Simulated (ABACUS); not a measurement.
A run of ABACUS 3.10.1:

Contents of INPUT:

```
INPUT_PARAMETERS
suffix              LaSe
calculation         scf
basis_type          lcao
pseudo_dir          ./
orbital_dir         ./
symmetry            1
dft_functional      pbe
ecutwfc             111
pseudo_rcut         10
nspin               1
nbands              18
ks_solver           genelpa
smearing_method     fd
smearing_sigma      0.00367493
scf_thr             1e-07
scf_nmax            100
mixing_type         broyden
mixing_beta         0.7
cal_force           1
cal_stress          1
out_mul             1
out_chg             1
out_pot             2
out_elf             1
```

Contents of STRU:

```
ATOMIC_SPECIES
La 138.9055 La.upf
Se 78.9710 Se.upf

NUMERICAL_ORBITAL
La_confined-atom_8au_3s2p2d1f.orb
Se_confined-atom_7au_2s2p2d.orb

LATTICE_CONSTANT
1.8897261246

LATTICE_VECTORS
0.0000000000 3.0300000000 3.0300000000
3.0300000000 0.0000000000 3.0300000000
3.0300000000 3.0300000000 0.0000000000

ATOMIC_POSITIONS
Direct

La
0.0
1
0.0000000000 0.0000000000 0.0000000000 1 1 1

Se
0.0
1
0.5000000000 0.5000000000 0.5000000000 1 1 1
```

The input KPT:

```
K_POINTS
0
Gamma
8 8 8 0 0 0
```

Potentials or basis: PseudoDojo NC SR 0.4.1 PBE standard, DZP LCAO (the cutoffs set its grid).

The run is started by

```bash
$ OMP_NUM_THREADS=1 mpirun -np 4 abacus > log
```

Hardware: 4 MPI ranks on AMD EPYC 7B13 (Zen 3) (shared host).

Task: How long does it take, and how much memory?

Result: Wall time 7.7 s on 4 MPI ranks on AMD EPYC 7B13 (Zen 3) (shared host), peak memory 0.48 GiB a rank. Counts: scf iterations 9, k points 29, bands 18, basis 44, ranks 4.
